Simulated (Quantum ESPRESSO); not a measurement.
# Si (I4_1/amd) in Quantum ESPRESSO: further runs

The runs below take Si through phonons, with LDA.

Program: Quantum ESPRESSO 7.5. These are calculated values, not measurements. Logs are shortened: lines on timing, memory, paths and dates and some standing lists are left out, and cuts for length are marked.

## 1. The structure

Symmetry: I4_1/amd, No. 141, tetragonal system. Conventional cell: a = 4.743 Å, b = 4.743 Å, c = 2.659 Å, α = 90.00°, β = 90.00°, γ = 90.00°. Si (site symmetry -4m2) has 6 Si at 2.46 to 2.66 Å as nearest neighbours.

This isn't the form of Si at room conditions, which is diamond.

## 2. Phonons, LDA

Contents of pw.in:

```
&CONTROL
  calculation = 'scf'
  prefix = 'pwscf'
  outdir = './tmp'
  pseudo_dir = './pseudo'
  tprnfor = .true.
  tstress = .true.
  disk_io = 'low'
/
&SYSTEM
  ibrav = 0
  celldm(1) = 8
  nat = 2
  ntyp = 1
  ecutwfc = 45
  ecutrho = 360
  nbnd = 9
  occupations = 'smearing'
  smearing = 'mv'
  degauss = 0.01469973
/
&ELECTRONS
  conv_thr = 4d-10
  electron_maxstep = 120
  mixing_beta = 0.5
/
ATOMIC_SPECIES
Si    28.0850 si_lda_v1.uspp.F.UPF
CELL_PARAMETERS alat
 -0.5601555243785   0.5601555243785   0.3139934417319
  0.5601555243785  -0.5601555243785   0.3139934417319
  0.5601555243785   0.5601555243785  -0.3139934417319
ATOMIC_POSITIONS crystal
Si     0.5000000000    0.5000000000    0.0000000000
Si     0.2500000000    0.7500000000    0.5000000000
K_POINTS automatic
11 11 11 0 0 0
```

Contents of scf2.in:

```
&CONTROL
  calculation = 'scf'
  prefix = 'pwscf'
  outdir = './tmp'
  pseudo_dir = './pseudo'
  tprnfor = .true.
  tstress = .true.
  disk_io = 'low'
/
&SYSTEM
  ibrav = 0
  celldm(1) = 8
  nat = 2
  ntyp = 1
  ecutwfc = 45
  ecutrho = 360
  nbnd = 9
  occupations = 'smearing'
  smearing = 'mv'
  degauss = 0.01469973
/
&ELECTRONS
  conv_thr = 1d-13
  electron_maxstep = 120
  mixing_beta = 0.5
  startingpot = 'file'
  startingwfc = 'file'
/
ATOMIC_SPECIES
Si    28.0850 si_lda_v1.uspp.F.UPF
CELL_PARAMETERS alat
 -0.5601555243785   0.5601555243785   0.3139934417319
  0.5601555243785  -0.5601555243785   0.3139934417319
  0.5601555243785   0.5601555243785  -0.3139934417319
ATOMIC_POSITIONS crystal
Si     0.5000000000    0.5000000000    0.0000000000
Si     0.2500000000    0.7500000000    0.5000000000
K_POINTS automatic
11 11 11 0 0 0
```

Contents of ph.in:

```
phonons of Si
&INPUTPH
  prefix = 'pwscf'
  outdir = './tmp'
  tr2_ph = 1d-18
  fildyn = 'dyn'
  niter_ph = 90
  alpha_mix(1) = 0.4
/
0.4463046228 0.0000000000 0.7961949734
```

Potentials or basis: GBRV 1.5 LDA.

Command:

```bash
> OMP_NUM_THREADS=1 mpirun -n 4 pw.x -nk 4 -in pw.in > pw.out
> OMP_NUM_THREADS=1 mpirun -n 4 pw.x -nk 4 -in scf2.in > scf2.out
> OMP_NUM_THREADS=1 mpirun -n 4 ph.x -nk 4 -in ph.in > ph.out
```

pw.out:

```text
This program is part of the open-source Quantum ESPRESSO suite
     for quantum simulation of materials; please cite
[... 6 lines left out ...]
     using ibrav=0 with symmetry is DISCOURAGED, use correct ibrav instead

     K-points division:     npool     =       4
     Subspace diagonalization in iterative solution of the eigenvalue problem:
     a serial algorithm will be used

     G-vector sticks info
     --------------------
     sticks:   dense  smooth     PW     G-vecs:    dense   smooth      PW
     Sum         913     453    161                23295     8211    1663

     Using Slab Decomposition

     bravais-lattice index     =            0
     lattice parameter (alat)  =       8.0000  a.u.
     unit-cell volume          =     201.7752 (a.u.)^3
     number of atoms/cell      =            2
     number of atomic types    =            1
     number of electrons       =         8.00
     number of Kohn-Sham states=            9
     kinetic-energy cutoff     =      45.0000  Ry
     charge density cutoff     =     360.0000  Ry
     scf convergence threshold =      4.0E-10
     mixing beta               =       0.5000
     number of iterations used =            8  plain     mixing
     Exchange-correlation= SLA  PZ   NOGX NOGC
                           (   1   1   0   0   0   0   0)

     celldm(1)=   8.000000  celldm(2)=   0.000000  celldm(3)=   0.000000
     celldm(4)=   0.000000  celldm(5)=   0.000000  celldm(6)=   0.000000

     crystal axes: (cart. coord. in units of alat)
               a(1) = (  -0.560156   0.560156   0.313993 )
               a(2) = (   0.560156  -0.560156   0.313993 )
               a(3) = (   0.560156   0.560156  -0.313993 )

     reciprocal axes: (cart. coord. in units 2 pi/alat)
               b(1) = (  0.000000  0.892609  1.592390 )
               b(2) = (  0.892609  0.000000  1.592390 )
               b(3) = (  0.892609  0.892609  0.000000 )

     PseudoPot. # 1 for Si read from file:
     si_lda_v1.uspp.F.UPF
     Pseudo is Ultrasoft + core correction, Zval =  4.0
     Generated by new atomic code, or converted to UPF format
     Using radial grid of  899 points,  6 beta functions with:
                l(1) =   0
                l(2) =   0
                l(3) =   1
                l(4) =   1
                l(5) =   2
                l(6) =   2
     Q(r) pseudized with  8 coefficients,  rinner =    0.900   0.900   0.900
                                                       0.900   0.900

     atomic species   valence    mass     pseudopotential
     Si                4.00    28.08500     Si( 1.00)

     16 Sym. Ops., with inversion, found ( 8 have fractional translation)

   Cartesian axes

     site n.     atom                  positions (alat units)
         1        Si     tau(   1) = (   0.0000000   0.0000000   0.3139934  )
         2        Si     tau(   2) = (   0.5601555   0.0000000   0.1569967  )

     number of k points=   126  Marzari-Vanderbilt smearing, width (Ry)=  0.0147

     Number of k-points >= 100: set verbosity='high' to print them.

     Dense  grid:    23295 G-vectors     FFT dimensions: (  48,  48,  48)

     Smooth grid:     8211 G-vectors     FFT dimensions: (  32,  32,  30)

     Initial potential from superposition of free atoms

     starting charge       7.9988, renormalised to       8.0000
     Starting wfcs are    8 randomized atomic wfcs +    1 random wfcs

     Self-consistent Calculation

     iteration #  1     ecut=    45.00 Ry     beta= 0.50
     Davidson diagonalization with overlap
     ethr =  1.00E-02,  avg # of iterations =  6.0

     Threshold (ethr) on eigenvalues was too large:
     Diagonalizing with lowered threshold

     Davidson diagonalization with overlap
     ethr =  1.42E-04,  avg # of iterations =  3.3

     total energy              =     -19.22907921 Ry
     estimated scf accuracy    <       0.01158734 Ry

     iteration #  2     ecut=    45.00 Ry     beta= 0.50
     Davidson diagonalization with overlap
     ethr =  1.45E-04,  avg # of iterations =  1.0

     total energy              =     -19.22885772 Ry
     estimated scf accuracy    <       0.00256793 Ry

     iteration #  3     ecut=    45.00 Ry     beta= 0.50
     Davidson diagonalization with overlap
     ethr =  3.21E-05,  avg # of iterations =  1.3

     total energy              =     -19.22894039 Ry
     estimated scf accuracy    <       0.00001831 Ry

     iteration #  4     ecut=    45.00 Ry     beta= 0.50
     Davidson diagonalization with overlap
     ethr =  2.29E-07,  avg # of iterations =  5.1

     total energy              =     -19.22898242 Ry
     estimated scf accuracy    <       0.00000002 Ry

     iteration #  5     ecut=    45.00 Ry     beta= 0.50
     Davidson diagonalization with overlap
     ethr =  1.88E-10,  avg # of iterations =  3.9

     total energy              =     -19.22898253 Ry
     estimated scf accuracy    <          1.9E-09 Ry

     iteration #  6     ecut=    45.00 Ry     beta= 0.50
     Davidson diagonalization with overlap
     ethr =  2.41E-11,  avg # of iterations =  1.3

     End of self-consistent calculation

     Number of k-points >= 100: set verbosity='high' to print the bands.

     the Fermi energy is     9.6896 ev

!    total energy              =     -19.22898253 Ry
     estimated scf accuracy    <          2.4E-11 Ry
     smearing contrib. (-TS)   =      -0.00006554 Ry
     internal energy E=F+TS    =     -19.22891699 Ry

     The total energy is F=E-TS. E is the sum of the following terms:
     one-electron contribution =       8.94399720 Ry
     hartree contribution      =       0.19055842 Ry
     xc contribution           =      -8.71928906 Ry
     ewald contribution        =     -19.64418355 Ry

     convergence has been achieved in   6 iterations

     Forces acting on atoms (cartesian axes, Ry/au):

     atom    1 type  1   force =     0.00000000    0.00000000    0.00000000
     atom    2 type  1   force =    -0.00000000   -0.00000000   -0.00000000

     Total force =     0.000000     Total SCF correction =     0.000000

     Computing stress (Cartesian axis) and pressure

          total   stress  (Ry/bohr**3)                   (kbar)     P=       -9.17
  -0.00003548  -0.00000000  -0.00000000           -5.22       -0.00       -0.00
   0.00000000  -0.00003548   0.00000000            0.00       -5.22        0.00
  -0.00000000  -0.00000000  -0.00011597           -0.00       -0.00      -17.06

=------------------------------------------------------------------------------=
   JOB DONE.
=------------------------------------------------------------------------------=
```

Wall time 1.9 min (4 MPI ranks of Intel Xeon 6975P-C (Granite Rapids), shared host); peak memory 0.36 GiB.

What came out:

```
Free energy                                 : -261.6236 eV
Pressure after relaxing                     : -0.9 GPa
Band gap on the k mesh                      : none (metal or under the smearing width)
Highest phonon frequency at the q point run : 361 cm⁻¹
```

Stress tensor (GPa, compression positive):
```
-0.52  0.00  0.00
 0.00 -0.52  0.00
 0.00  0.00 -1.71
```

Levels at points of the mesh, in eV from the Fermi level:
| k point | band 1 | band 2 | band 3 | band 4 | band 5 | band 6 | band 7 | band 8 | band 9 |
| --- | --- | --- | --- | --- | --- | --- | --- | --- | --- |
| (0.00, 0.00, 0.00) | -13.87 | -2.43 | -2.43 | -1.80 | 1.59 | 7.50 | 8.99 | 9.02 | 9.02 |

Phonon frequencies in cm⁻¹ (negative: imaginary):
```csv
q point,frequencies
"(0.000, 0.500, 0.000)",105 150 160 295 309 361
```

Caveat: the q point doesn't lie on the k mesh, which can shift a metal's frequencies strongly unless the mesh is converged.

[end of part 1 of 2]
